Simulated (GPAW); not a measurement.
Runs of GPAW 26.7.0 on MnPt3. The structure is cubic, space group Pm-3m (No. 221). Conventional cell: a = 3.820 Å, b = 3.820 Å, c = 3.820 Å, α = 90.00°, β = 90.00°, γ = 90.00°. Around Pt (site symmetry 4/mmm) lie 8 Pt at 2.70 Å and 4 Mn at 2.70 Å. Mn (site symmetry m-3m) is surrounded by 12 Pt at 2.70 Å. 

| task | level | potentials or basis | cell | k mesh | cutoff (eV) | lines | response ecut | maxiter | response k mesh | response bands | mesh quality | gap on the mesh (eV) | pressure (GPa) | moment (μB) |
| --- | --- | --- | --- | --- | --- | --- | --- | --- | --- | --- | --- | --- | --- | --- |
| magnons | LDA | the program's PAW data sets (release 1.2.1) made for this functional, pw | Pm-3m, 13.94 Å³/atom | 5 × 5 × 5 | 500 | 2 | 150 eV | 150 | 4 × 4 × 4 | 64 | coarse | none | - | (a) |
| single point | PBE | GPAW PAW data sets (gpaw-data 1.2.1), pw | Pm-3m, 14.83 Å³/atom | 7 × 7 × 7 | 600 | - | - | 150 | - | - | not flagged | none | 4.8 | 4.21 |
| single point | PBE | GPAW PAW data sets (gpaw-data 1.2.1), pw | atoms moved at random, drawn with an rms of 0.05 Å | 7 × 7 × 7 | 600 | - | - | 150 | - | - | not flagged | none | 5.2 | 4.21 |
| single point | LDA | the program's PAW data sets (release 1.2.1) made for this functional, pw | Pm-3m, 14.83 Å³/atom | 5 × 5 × 5 | 500 | - | - | 120 | - | - | not flagged | none | (b) | 4.04 |
| magnons | LDA | the program's PAW data sets (release 1.2.1) made for this functional, pw | Pm-3m, 14.24 Å³/atom | 5 × 5 × 5 | 500 | 2 | 150 eV | 150 | 4 × 4 × 4 | 64 | coarse | none | - | 3.96 |

Alike in all rows: spin collinear, ferromagnetic start; smearing fermi-dirac 0.05 eV.

Task: Estimate the missing entries.

Result: (a) 3.93; (b) -11.4.

Caveats: some runs use coarse meshes; the number of bands moves the energies at small q by some ten meV (some runs); the exchange constants hang on this mesh and on the site radius (some runs); magnon energies are noisy on this mesh (some runs); the cutoff is short for stress and forces, so pressures can be off by a GPa or more (some runs).

A k mesh can miss the band edges, and the runs leave out spin-orbit coupling on Pt.

A gap of «none» marks a metal or a gap under the smearing width.

Run times: 5 timed runs behind this (inputs of 4 atoms) took 36 s to 5.9 min of wall time each (median 4 min), on 1 to 4 threads or MPI ranks of various Arm Neoverse and Intel Xeon processors. Of these: LDA single point, 36 s on one thread; PBE single point (2 runs), 1.9 to 4 min each on 1 to 4 threads or MPI ranks. This isn't a like-for-like benchmark. The hosts were shared with other jobs.
